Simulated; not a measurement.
Stability of a relaxed cell of NbN

Atoms and cell were relaxed at zero pressure (-3.3 % in volume from the start). The relaxed cell:

```
CELL_PARAMETERS angstrom
0.00000 2.21065 2.21065
2.21065 0.00000 2.21065
2.21065 2.21065 0.00000
ATOMIC_POSITIONS crystal
Nb 0.00000 0.00000 0.00000
N 0.50000 0.50000 0.50000
```

Space group Fm-3m (No. 225); conventional cell a = 4.421 Å, b = 4.421 Å, c = 4.421 Å, α = 90.00°, β = 90.00°, γ = 90.00°.

Computed with plane-wave PAW DFT: PBE, 420 eV cutoff, 10×10×10 Γ-centred mesh, cold occupations of width 0.013 eV. Spin: none; no U, no spin-orbit coupling.

Problem. Where does it lie against the elements?

Solution. -0.958 eV an atom at 0 K against the elements' lowest computed crystals and the free molecules of gases, with no empirical correction.

Problem. Is it stable against splitting into other phases?

Solution. Among the phases that we computed and relaxed alike, the lowest mixture with other formulas is 21 % Nb2N + 79 % Nb5N6 (shares of atoms). The cell lies 105 meV an atom above it, so it would gain by splitting into them. A better structure of the same formula lies lower still, 175 meV an atom under this cell.

The start was: a database entry at a slightly scaled volume.

Caveats: differences under 20 meV an atom lie within the error of meshes and cutoff; no moments were allowed, so a magnetic state may lie lower; the relaxation keeps the start's symmetry, so a distorted cell may lie lower; a metal without spin among anions, where moments or a distortion may lower the energy.

Run time: the run behind this (2 atoms in its input) took 7.9 s of wall time on 2 threads of Arm Neoverse V2. Command: `dft run input.yaml --threads 2 --pin off --max-ram 3584MiB --backend cpu --events-out ev --progress --plain --runs-dir out`. The host was shared, so the time is rough. The program was a development build.
